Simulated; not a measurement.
# LaTaO4

Computed with an electronic-structure code (plane waves, PAW, 500 eV cutoff): r²SCAN, scalar-relativistic, no spin polarisation, 6×6×4 k-mesh, Gaussian smearing of 0.05 eV. The datasets are the program's generated set soft_2.

```xyz
12
Lattice="1.9761 -7.3562 0.0000 1.9761 7.3562 0.0000 0.0000 0.0000 5.6490" Properties=species:S:1:pos:R:3 pbc="T T T"
La    1.9761   -4.8366    4.6786
La    1.9761    4.8366    1.8541
Ta    1.9761   -1.2526    4.4119
Ta    1.9761    1.2526    1.5874
O     1.9761   -2.9273    3.2459
O     1.9761    2.9273    0.4214
O     1.9761   -2.4015    0.2705
O     1.9761    2.4015    3.0950
O     1.9761    6.0837    4.2262
O     1.9761   -6.0837    1.4017
O     1.9761   -0.4517    2.4752
O     1.9761    0.4517    5.2997
```

The chain of runs began from a cell as deposited in COD, expanded in volume.

The run above is the reference. The same cell was run again with other input settings; several of them aren't fit for production, so the rows show the settings' effect and aren't properties of the material.

```tsv
keys changed	outcome	ΔE (meV/atom)	P (GPa)	gap on the mesh (eV)	cell moment (μB)	largest force component (eV/Å)	SCF iterations	rough core-seconds	new warnings
none (reference)	converged	0.0	0.0	3.89	–	0.003	–	–	–
basis.ecutwfc: 500 → "400 eV"	converged	7.2	0.0	3.89	–	0.004	9	50	cutoff below recommended
scf.eigensolver.kind: "davidson"; basis.ecutwfc: 500 → "25.7 Ry"	converged	53.4	0.0	3.89	–	0.014	8	70	cutoff below recommended
hamiltonian.dispersion: "d3bj"	converged	–	-1.3	3.89	–	0.003	9	80	dispersion damping borrowed
crystal.symmetry: {"detect": false}	converged	0.0	0.0	3.89	–	0.003	9	210	–
scf.n_extra_bands: 1	converged	0.0	0.0	3.89	–	0.003	9	70	–
```

These changes also left energy (to 0.1 meV/atom), pressure, gap, moment and forces as in the reference: scf.occupations.width: 0.05 → null; scf.occupations.method: "gaussian" → "tetrahedron".

ΔE is the energy with the smearing extrapolated to zero. It is left out where the change alters the Hamiltonian or the spin treatment. The varied runs start from atomic densities (corrected by the program's trained start where that serves), with the default search for lower states unless a row changes it.

What happens with these changes: hamiltonian.pseudopotentials: {"kind": "nc", "accuracy": "standard"}; scf.mixing.algorithm: "msr1"; scf.mixing.beta: 0.5; scf.mixing.ndim: 16; scf.mixing.preconditioner: "kerker"?

outcome converged, P (GPa) 1.7, gap on the mesh (eV) 3.85, largest force component (eV/Å) 0.269, SCF iterations 12, rough core-seconds 120, new warnings cutoff below recommended; pbe made norm conserving files.

What happens with these changes: kpoints.mp_grid.shift: [0.5, 0.5, 0.5]?

outcome converged, ΔE (meV/atom) 0.0, P (GPa) 0.0, gap on the mesh (eV) 3.94, largest force component (eV/Å) 0.003, SCF iterations 9, rough core-seconds 70.

Other pseudopotential files need their own cutoff; where it is too low, pressure and moments show the cutoff and not the files.

The pair part of a dispersion correction pulls inward (a three-body part mostly pushes out), and in metals and ionic crystals with large ions it often overbinds.

1 further run (cut off, refused for memory, with changed atoms or starts, or in doubt) is left out.

Of the reference: Kohn–Sham gaps of semilocal functionals lie under measured ones, often by a third or more. No spin–orbit coupling, a notable omission for heavy elements.

Hardware used for the timed runs behind this: 4 threads of Arm Neoverse V2. The hosts were shared, and the program was a development build.
